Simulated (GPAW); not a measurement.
Write an ASE script for GPAW 26.7.0 that does the following.

| Quantity | Value |
| --- | --- |
| Task | single point |
| Functional | PBE |
| Potentials or basis | GPAW PAW data sets (gpaw-data 1.2.1) |
| Cutoff | 800 eV |
| Basis | pw |
| k mesh | 8 × 8 × 8 |
| Occupations | gaussian, width 0.013 eV |
| Spin | no spin polarisation |
| Maxiter | 150 |

The structure of LaS lies in LaS.xyz:

```xyz
2
Lattice="0.0000000000 2.9270000000 2.9270000000 2.9270000000 0.0000000000 2.9270000000 2.9270000000 2.9270000000 0.0000000000" Properties=species:S:1:pos:R:3 pbc="T T T"
La     0.0000000000      0.0000000000      0.0000000000
S      2.9270000000      2.9270000000      2.9270000000
```

One way to write it, as run:

run.py

```python
from ase.dft.bandgap import bandgap
from ase.io import read, write
from ase.units import GPa
from gpaw import GPAW, PW

atoms = read('LaS.xyz')

calc = GPAW(mode=PW(800),
            xc='PBE',
            kpts={'size': (8, 8, 8), 'gamma': True},
            occupations={'name': 'methfessel-paxton', 'order': 0, 'width': 0.013000000000000001},
            nbands=21,
            convergence={'density': 1e-05, 'energy': 1e-05},
            maxiter=150,
            txt='gpaw.txt')
atoms.calc = calc
energy = atoms.get_potential_energy()
forces = atoms.get_forces()
stress = atoms.get_stress()
calc.write('gs.gpw')
write('result.traj', atoms)
print(f'Energy: {energy:.6f} eV')
print('Forces (eV/A):')
print(forces.round(4))
print('Stress (GPa):', (stress / GPa).round(3))
print('Fermi level:', round(calc.get_fermi_level(), 4), 'eV')
print(f'Gap: {bandgap(calc)[0]:.4f} eV, direct: {bandgap(calc, direct=True)[0]:.4f} eV')
```

Potentials or basis: GPAW PAW data sets (gpaw-data 1.2.1), pw.

The run is started by

```sh
$ OMP_NUM_THREADS=1 python run.py
```

Results of the run:

```json
{
 "Pressure": "1.4 GPa",
 "Band gap on the k mesh": "none (metal or under the smearing width)"
}
```

Caveat: one-centre terms of the f shell are cut off.

Run time: 32 s on 1 thread of Arm Neoverse V1, on a shared host, peak memory 0.21 GiB.
